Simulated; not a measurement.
# RbCl (Fm-3m): a series of runs

The runs below take RbCl through dielectric tensor, single point, equation of state, with PBE, LDA.

Program: an electronic-structure code. These are calculated values, not measurements. Logs are shortened: lines on timing, memory, paths and dates and some standing lists are left out, and cuts for length are marked.

**The experiment to reproduce.**

From a printed reference work, textbook, for a bulk crystal of RbCl at 80 K: high-frequency dielectric constant 2.19.

The runs below are set against these values where they give the same quantity.

**1. The crystal as given**

The structure is cubic, space group Fm-3m (No. 225). The conventional cell has a = 6.548 Å, b = 6.548 Å, c = 6.548 Å, α = 90.00°, β = 90.00°, γ = 90.00°. Rb (site symmetry m-3m) has 6 Cl at 3.27 Å as nearest neighbours. Cl (site symmetry m-3m) has 6 Rb at 3.27 Å as nearest neighbours.

**2. Dielectric tensor, PBE**

The input, input.yaml:

```yaml
crystal:
  lattice:
    - [0.0, 3.274, 3.274]
    - [3.274, 0.0, 3.274]
    - [3.274, 3.274, 0.0]
  atoms:
    - { symbol: Rb, position: [0.0, 0.0, 0.0] }
    - { symbol: Cl, position: [0.5, 0.5, 0.5] }
kpoints:
  mp_grid: { grid: [7, 7, 7] }
scf:
  occupations: { method: fixed }
hamiltonian:
  xc: pbe
  pseudopotentials: { kind: all_electron, datasets: crystal }
output: {}
dielectric: {}
```

Potentials or basis: all-electron PAW datasets made for the crystal.

The run is started by

```sh
$ dft run input.yaml --threads 1 --pin off --max-ram 3072MiB --backend cpu --events-out ev --progress --plain --runs-dir out
```

The log of the run:

```text
Warning: RAYON_NUM_THREADS=1 ignored (pool sized by the plan → 1); use --threads N
hamiltonian.pseudopotentials.datasets: crystal makes datasets for this crystal and solves the spheres of its atoms anew in each pass: cutoff 250.0 eV, the density's 1000.0 eV; for an error of 0.50 meV an atom under PBE, 1.0 meV for the cell; an energy difference from a run of another recipe may be off by several times the error for the cell, under r2SCAN by more, where some 0.1 meV an atom stays at smaller errors; in a run that uses the all-electron wave functions in the spheres, carries its plane waves along with the cell (elastic.basis: deformed) or is on a recipe of such a run or, without exact exchange, of a hybrid, they include no finite-basis correction of the energy (for plane waves above the cutoff): energies differ from those of runs with it by up to 1.1 meV an atom at a dataset_error of 0.2 meV (4 under r2SCAN), and by more at a larger error or with an open f shell (one dataset_recipe, of a run without it, keeps both alike, but for a hybrid, which always has it); Cl in spheres of 1.376 Å, 7 of its electrons in bands; Rb in spheres of 1.376 Å, 9 of its electrons in bands
Engine: dft, aarch64-unknown-linux-gnu
Pseudopotentials: kind: all_electron
Pseudopotential: Rb, paw, valence charge 9, recommended cutoff 250 eV (normal), crystal/all_electron/pbe/scalar/gaussian/Rb, Koelling and Harmon's equation, gaussian nucleus
Pseudopotential: Cl, paw, valence charge 7, recommended cutoff 250 eV (normal), crystal/all_electron/pbe/scalar/gaussian/Cl, Koelling and Harmon's equation, gaussian nucleus
Functional definition: PBE
  parameter kappa = 0.804
  parameter beta = 0.06672455060314922
  exchange = pbe_x(kappa = kappa, mu = beta*pi^2/3)
  correlation = pbe_c(beta = beta)
davidson cushion auto → on  (no smearing: the cushion is to keep the highest requested band from converging to the state above it; pin scf.eigensolver.cushion to override)
Crystal: 2 atoms, lattice volume = 70.189 Å³
Basis set: ecut = 250 eV, 609 PW (Γ), exchange–correlation on 48×48×48 points (8 copies of the dense FFT grid, shifted against one another)
Bands: 12, of which v1, the nominal top of the filled ones, is band 8 counted from 1 (7 counted from 0)
Symmetry: 48 space group operations
k-points: 40 of 343 (irreducible under 8 space group operations, time reversal used)
Non-local potential: Rb, projectors of the file, l = 0: 2, l = 1: 2, l = 2: 2
Non-local potential: Cl, projectors of the file, l = 0: 1, l = 1: 1
PAW form: soft (Blöchl's): semilocal exchange-correlation on the pseudo side does not see the compensation charge
PAW one-centre angular grid: Rb, 110 points (default); XC on its mesh's 1897 points in the sphere
PAW one-centre angular grid: Cl, 110 points (default); XC on its mesh's 1981 points in the sphere
Initial density: superposition of atomic densities (neutral atoms: chi_scale 0, normalization atom)
Initial wavefunctions: pseudopotential atomic-orbital guess
Functional: x = pbe(κ = 0.804, μ = 0.2195149727645171), c = pbe(β = 0.06672455060314922)
iter 1 solved again at ethr=8.00e-3 eV; its pass at ethr=1.00e-1 eV (dr2=1.28e0 eV) is discarded
SCF iter   1: F=—  HF=-93684.925467 eV  |F-HF|=—  |Δ(HF+E_count)|=         —  Δρ=2.69e-2  dr2=1.29e0  ethr=8.00e-3  ⟨swp⟩=3.1  Hψ=2961  notcnv=1
preconditioner: auto → none  [insulator: Δε(μ)=5.894 eV  Ē_g=14.145 eV  n_scr=14 (ndim 8)  ℏωp=16.6 eV  f_vac=0.000  ε∞_Penn≈2.4]
iter 2 solved again at ethr=5.14e-4 eV; its pass at ethr=8.00e-3 eV (dr2=8.23e-2 eV) is discarded
SCF iter   2: F=—  HF=-93684.536423 eV  |F-HF|=—  |Δ(HF+E_count)|=   3.89e-1  Δρ=1.21e-2  dr2=8.29e-2  ethr=5.14e-4  ⟨swp⟩=2.3  Hψ=2775  notcnv=0  defer=4
SCF iter   3: F=—  HF=-93684.539113 eV  |F-HF|=—  |Δ(HF+E_count)|=   2.69e-3  Δρ=4.57e-3  dr2=1.55e-2  ethr=5.14e-4  ⟨swp⟩=3.1  Hψ=1216  notcnv=0
SCF iter   4: F=—  HF=-93684.547708 eV  |F-HF|=—  |Δ(HF+E_count)|=   8.59e-3  Δρ=3.95e-4  dr2=1.28e-4  ethr=9.67e-5  ⟨swp⟩=3.9  Hψ=1397  notcnv=0  defer=2
SCF iter   5: F=—  HF=-93684.547923 eV  |F-HF|=—  |Δ(HF+E_count)|=   2.14e-4  Δρ=7.76e-5  dr2=4.77e-6  ethr=8.02e-7  ⟨swp⟩=4.1  Hψ=1755  notcnv=0
SCF iter   6: F=—  HF=-93684.547933 eV  |F-HF|=—  |Δ(HF+E_count)|=   1.07e-5  Δρ=7.29e-6  dr2=3.46e-8  ethr=2.98e-8  ⟨swp⟩=4.2  Hψ=1616  notcnv=0
SCF iter   7: F=—  HF=-93684.547933 eV  |F-HF|=—  |Δ(HF+E_count)|=   9.03e-8  Δρ=9.46e-7  dr2=7.22e-10  ethr=2.17e-10  ⟨swp⟩=4.8  Hψ=1707  notcnv=0  defer=12
SCF iter   8: F=-93684.547933 eV  HF=-93684.547933 eV  |F-HF|=2.91e-11  |Δ(HF+E_count)|=  4.66e-10  Δρ=1.06e-7  dr2=2.55e-12  ethr=4.51e-12  ⟨swp⟩=4.9  Hψ=1758  notcnv=0  defer=3
SCF 1 converged in 8 iterations: F = -93684.547933 eV  dr2 = 2.55e-12
the response reads at least the filled bands of the reference SCF and the lowest empty band at each k-point, and that SCF's band table does not vouch for those bands. The notice of the band table in this run's record says why
NSCF: frozen V_eff on 5 k-points
DFPT response loops at Γ: preconditioner auto → none (the input reference at scf.mixing.eps_inf says where Resta's filter doesn't serve); β = 0.50; Broyden in place of MSR1
SCF converged after 8 iterations
Free energy (F): -93684.547933 eV
Harris-Foulkes:  -93684.547933 eV  (|F-HF|=2.91e-11)
Internal energy: -93684.547933 eV  (E = F + TS)
E sigma→0 (E₀):  -93684.547933 eV
Past the cutoff: waves up to 1.5 times it would add -0.000042 eV an atom, which no energy here includes
By the cutoff:   a pressure is off by up to 0.005 GPa (6 times that energy over an atom's volume, and 0.004 GPa: a bound that held against runs at twice the plane waves)
Past the cutoffs: a stress includes 0.0003 GPa for waves and charges beyond them
In the spheres:  the bands' charges fall short by 2.3e-6 e at most (sound up to 1e-3)
Fermi energy:    2.078450 eV
--- Per-component energies (eV) ---
  E_band       = -88.501242
  E_kinetic    = 259.882032
  E_local      = -516.424070  (includes V_loc(G=0)·N_el)
  E_nonlocal   = 15.423047
  E_hartree    = 240.407180
  E_xc         = -150.416771
  E_vxc        = -194.681142  (∫ρ·V_xc dr)
  E_paw        = -94012.551503  (= ΣΔE_a)
  E_vpaw       = -1418.986440  (= ΣTr[D̂ρ^β])
  E_ewald      = -806.338818
  E_smearing   = -0.000000  (= −TS)
  E_closure    = 1285.470969  (closes the sum)
  Σ components = -93684.547933   (vs F -93684.547933, Δ=0.00e0)
  The terms above E_closure are by the made datasets' own strengths, without shells solved beside the bands.
--- Band table (eV; the first three rows and the last of 40) ---
  k-point 0: bands = ["-21.8083", "-9.9318", "-5.8541", "-5.8541", "-5.8541", "2.0785", "2.0785", "2.0785", "7.1286", "10.0731", "10.0731", "10.0731"]
  k-point 1: bands = ["-21.8051", "-9.9447", "-5.8565", "-5.8565", "-5.8483", "1.8775", "2.0084", "2.0084", "7.6021", "9.9336", "10.3301", "10.3301"]
  k-point 2: bands = ["-21.7978", "-9.9735", "-5.8618", "-5.8618", "-5.8355", "1.4946", "1.8585", "1.8585", "8.7107", "9.8701", "11.0617", "11.0617"]
  k-point 39: bands = ["-21.7865", "-9.9237", "-6.0553", "-5.9979", "-5.8489", "1.6039", "1.8251", "1.8357", "9.4746", "10.1652", "11.4840", "11.6372"]
--- Dielectric response (ions clamped): 1 representative field direction + reference, on 40 of 343 k-points (Σ response iterations 11) ---
  k mesh reduced under 8 symmetry operations, with k and −k counted as one. Each operation leaves every solved perturbation unchanged. A smaller set is not considered because the run solves the response to a homogeneous field
  ε∞ (high-frequency dielectric tensor):
        2.354249    -0.000000    -0.000000
        0.000000     2.354249    -0.000000
        0.000000     0.000000     2.354249
  Born effective charges Z* (e; rows j = field, columns β = displacement):
    site 0:
         1.16484    0.00000   -0.00000
         0.00000    1.16484    0.00000
         0.00000   -0.00000    1.16484
    site 1:
        -1.16484   -0.00000    0.00000
         0.00000   -1.16484   -0.00000
         0.00000    0.00000   -1.16484
  Z* charge neutrality: 5.937e-5 e pre-enforcement
  k-mesh period / interband length: 32.4 Å / 1.19 Å = 27.28 at k = (0.0000, 0.0000, 0.0000), direct gap 5.050 eV — 14 or more, which is no proof of convergence
```

Run time: 17 s. Hardware: 1 thread of Arm Neoverse V1, shared host; peak memory 0.45 GiB.

What came out:

```
Free energy                             : -93684.5479 eV
Band gap on the k mesh                  : 5.05 eV, direct
Electronic dielectric tensor (diagonal) : 2.35
Born charges (mean of the diagonal)     : Rb +1.16; Cl -1.16 e
```

Electronic dielectric tensor:
```
2.35 0.00 0.00
0.00 2.35 0.00
0.00 0.00 2.35
```

Born effective charge tensors (e):
atom 1, Rb
```
1.16 0.00 0.00
0.00 1.16 0.00
0.00 0.00 1.16
```
atom 2, Cl
```
-1.16  0.00  0.00
 0.00 -1.16  0.00
 0.00  0.00 -1.16
```

Caveat: an odd mesh through Γ misses points on the zone boundary, where band edges often lie.

**3. Single point, LDA, 32.99 Å³/atom (volume scaled by 0.94)**

The input, input.yaml:

```yaml
crystal:
  lattice:
    - [0.0, 3.2071649199, 3.2071649199]
    - [3.2071649199, 0.0, 3.2071649199]
    - [3.2071649199, 3.2071649199, 0.0]
  atoms:
    - { symbol: Rb, position: [0.0, 0.0, 0.0] }
    - { symbol: Cl, position: [0.5, 0.5, 0.5] }
kpoints:
  mp_grid: { grid: [7, 7, 7] }
scf:
  occupations: { method: fermi_dirac, width: 0.05 }
hamiltonian:
  xc: lda
  pseudopotentials: { kind: all_electron, lapw: { basis_error: 0.001 } }
output:
  forces: true
  stress: true
  eigenvalues: true
```

Potentials or basis: all-electron LAPW, scalar-relativistic.

The run is started by

```sh
$ dft run input.yaml --threads 1 --pin off --max-ram 3072MiB --backend cpu --events-out ev --progress --plain --runs-dir out
```

Wall time 4 s (1 thread of Arm Neoverse V1, shared host); peak memory 0.23 GiB.

Results (log left out):

```yaml
Free_energy: -93552.7651 eV
Pressure: -0.4 GPa
Band_gap_on_the_k_mesh: 4.79 eV, direct
```

**4. Single point, LDA, 33.69 Å³/atom (volume scaled by 0.96)**

input.yaml, as its differences from that of step 3:

```diff
@@ -2,5 +2,5 @@
   lattice:
-    - [0.0, 3.2071649199, 3.2071649199]
-    - [3.2071649199, 0.0, 3.2071649199]
-    - [3.2071649199, 3.2071649199, 0.0]
+    - [0.0, 3.2297513325, 3.2297513325]
+    - [3.2297513325, 0.0, 3.2297513325]
+    - [3.2297513325, 3.2297513325, 0.0]
   atoms:
```

The run is started by

```sh
$ dft run input.yaml --threads 1 --pin off --max-ram 3072MiB --backend cpu --events-out ev --progress --plain --runs-dir out
```

Run time: 3.9 s. Hardware: 1 thread of Arm Neoverse V1, shared host; peak memory 0.23 GiB.

The run converged. Its results:

- Free energy: -93552.7602 eV
- Pressure: -0.8 GPa
- Band gap on the k mesh: 4.72 eV, direct

**5. Single point, LDA, 34.39 Å³/atom (volume scaled by 0.98)**

input.yaml, as its differences from that of step 4:

```diff
@@ -2,5 +2,5 @@
   lattice:
-    - [0.0, 3.2297513325, 3.2297513325]
-    - [3.2297513325, 0.0, 3.2297513325]
-    - [3.2297513325, 3.2297513325, 0.0]
+    - [0.0, 3.2520261836, 3.2520261836]
+    - [3.2520261836, 0.0, 3.2520261836]
+    - [3.2520261836, 3.2520261836, 0.0]
   atoms:
```

The run is started by

```sh
$ dft run input.yaml --threads 1 --pin off --max-ram 3072MiB --backend cpu --events-out ev --progress --plain --runs-dir out
```

Wall time 3.8 s (1 thread of Arm Neoverse V1, shared host); peak memory 0.23 GiB.

It converged, with:

```
Free energy            : -93552.7520 eV
Pressure               : -1.1 GPa
Band gap on the k mesh : 4.66 eV, direct
```

**6. Single point, LDA, 35.09 Å³/atom**

input.yaml, as its differences from that of step 5:

```diff
@@ -2,5 +2,5 @@
   lattice:
-    - [0.0, 3.2520261836, 3.2520261836]
-    - [3.2520261836, 0.0, 3.2520261836]
-    - [3.2520261836, 3.2520261836, 0.0]
+    - [0.0, 3.274, 3.274]
+    - [3.274, 0.0, 3.274]
+    - [3.274, 3.274, 0.0]
   atoms:
```

Potentials or basis: all-electron LAPW, scalar-relativistic.

The run is started by

```sh
$ dft run input.yaml --threads 1 --pin off --max-ram 3072MiB --backend cpu --events-out ev --progress --plain --runs-dir out
```

Run time: 3.7 s. Hardware: 1 thread of Arm Neoverse V1, shared host; peak memory 0.23 GiB.

The run converged. Its results:

| Quantity | Value |
| --- | --- |
| Free energy | -93552.7410 eV |
| Pressure | -1.4 GPa |
| Band gap on the k mesh | 4.60 eV, direct |

Caveat: an odd mesh through Γ misses points on the zone boundary, where band edges often lie.

**7. Single point, LDA, 35.80 Å³/atom (volume scaled by 1.02)**

input.yaml, as its differences from that of step 6:

```diff
@@ -2,5 +2,5 @@
   lattice:
-    - [0.0, 3.274, 3.274]
-    - [3.274, 0.0, 3.274]
-    - [3.274, 3.274, 0.0]
+    - [0.0, 3.2956827511, 3.2956827511]
+    - [3.2956827511, 0.0, 3.2956827511]
+    - [3.2956827511, 3.2956827511, 0.0]
   atoms:
```

The run is started by

```sh
$ dft run input.yaml --threads 1 --pin off --max-ram 3072MiB --backend cpu --events-out ev --progress --plain --runs-dir out
```

Wall time 3.7 s (1 thread of Arm Neoverse V1, shared host); peak memory 0.23 GiB.

Results (log left out):

```
Free energy            : -93552.7275 eV
Pressure               : -1.7 GPa
Band gap on the k mesh : 4.54 eV, direct
```

Caveat: an odd mesh through Γ misses points on the zone boundary, where band edges often lie.

**8. Single point, LDA, 36.50 Å³/atom (volume scaled by 1.04)**

input.yaml, as its differences from that of step 7:

```diff
@@ -2,5 +2,5 @@
   lattice:
-    - [0.0, 3.2956827511, 3.2956827511]
-    - [3.2956827511, 0.0, 3.2956827511]
-    - [3.2956827511, 3.2956827511, 0.0]
+    - [0.0, 3.3170838881, 3.3170838881]
+    - [3.3170838881, 0.0, 3.3170838881]
+    - [3.3170838881, 3.3170838881, 0.0]
   atoms:
```

The run is started by

```sh
$ dft run input.yaml --threads 1 --pin off --max-ram 3072MiB --backend cpu --events-out ev --progress --plain --runs-dir out
```

It took 3.8 s on 1 thread of Arm Neoverse V1, shared host; peak memory 0.23 GiB.

The run converged. Its results:

```
Free energy            : -93552.7118 eV
Pressure               : -1.9 GPa
Band gap on the k mesh : 4.48 eV, direct
```

Caveat: an odd mesh through Γ misses points on the zone boundary, where band edges often lie.

**9. Single point, LDA, 37.20 Å³/atom (volume scaled by 1.06)**

input.yaml, as its differences from that of step 8:

```diff
@@ -2,5 +2,5 @@
   lattice:
-    - [0.0, 3.3170838881, 3.3170838881]
-    - [3.3170838881, 0.0, 3.3170838881]
-    - [3.3170838881, 3.3170838881, 0.0]
+    - [0.0, 3.3382123806, 3.3382123806]
+    - [3.3382123806, 0.0, 3.3382123806]
+    - [3.3382123806, 3.3382123806, 0.0]
   atoms:
```

Potentials or basis: all-electron LAPW, scalar-relativistic.

The run is started by

```sh
$ dft run input.yaml --threads 1 --pin off --max-ram 3072MiB --backend cpu --events-out ev --progress --plain --runs-dir out
```

Run time: 3.7 s. Hardware: 1 thread of Arm Neoverse V1, shared host; peak memory 0.23 GiB.

Results (log left out):

```
Free energy            : -93552.6942 eV
Pressure               : -2.1 GPa
Band gap on the k mesh : 4.43 eV, direct
```

Caveat: an odd mesh through Γ misses points on the zone boundary, where band edges often lie.

**10. Equation of state, LDA**

This step only gathers the single runs of the series.

What came out:

```yaml
Equilibrium_volume: "32.43 Å³/atom (rough: see the caveat)"
Bulk_modulus: 22 GPa (rough)
```

Energy against volume, from the lowest point:
```csv
volume (Å³/atom),energy (meV/atom)
32.989,0.00
33.690,2.46
34.392,6.55
35.094,12.08
35.796,18.83
36.498,26.67
37.200,35.45
```

Caveat: the minimum lies near or beyond the end of the volumes run.

**11. Against experiment**

Step 2. A measured high-frequency dielectric constant of RbCl is 2.19 (80 K; a printed reference work, textbook); the calculated 2.35 misses it by +7.5 %.
